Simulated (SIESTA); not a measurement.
Runs of SIESTA 5.4.2 on CuO (Tenorite). Symmetry: C2/c, No. 15, monoclinic system. The conventional cell has a = 4.684 Å, b = 3.423 Å, c = 5.129 Å, α = 90.00°, β = 99.54°, γ = 90.00°. Around Cu (site symmetry -1) lie 4 O at 1.95 to 1.96 Å. O (site symmetry 2) has 4 Cu at 1.95 to 1.96 Å as nearest neighbours. 

```csv
task,level,potentials or basis,cell,gap on the mesh (eV),pressure (GPa),largest force (eV/Å)
single point,PBEsol,"PseudoDojo 0.4 standard (PBEsol files), DZP (energy shift 0.003 Ry; two zetas on semicore shells)","atoms moved at random, drawn with an rms of 0.05 Å",none,-1.7,0.42
band structure,AM05,"PseudoDojo 0.4 standard (PBEsol files), DZP (energy shift 0.003 Ry; two zetas on semicore shells)",as given,none,(b),(a)
band structure,BLYP,"PseudoDojo 0.4 standard (PBE files), DZP (energy shift 0.003 Ry; two zetas on semicore shells)",as given,none,13.6,0.08
band structure,PBE,"PseudoDojo 0.4 standard (PBE files), DZP (energy shift 0.003 Ry; two zetas on semicore shells)",as given,none,7.0,0.10
```

Alike in all rows: no spin polarisation; k mesh 10 × 10 × 5; smearing fermi-dirac 0.05 eV; grid cutoff 800 Ry; energy shift 0.003 Ry.

Problem. Fill in the values left out.

Solution. (a) 0.22; (b) -1.3.

Caveats: short orbitals over semicore shells can move pressures by several GPa; the basis of atomic orbitals isn't converged, which shifts pressures, moduli and gaps; the run has no spin polarisation; semilocal functionals often make such compounds metallic where correlation or magnetic order opens a gap, which also shifts bond lengths; the potentials were made for another functional, which shifts forces and pressure (some runs).

A gap of «none» marks a metal or a gap under the smearing width.

Wall-clock times with 4 atoms in the input: PBEsol single point, 65 s; AM05 band structure, 2.2 min; BLYP band structure, 2.5 min; PBE band structure, 2.7 min. They ran on one thread of Intel Xeon Platinum 8488C (Sapphire Rapids) or Intel Xeon at 2.5 GHz (Skylake/Cascade Lake). Launch command of the longest: `siesta CuO.fdf > CuO.out 2>&1`. This isn't a like-for-like benchmark. The hosts were shared with other jobs, which can slow a run.
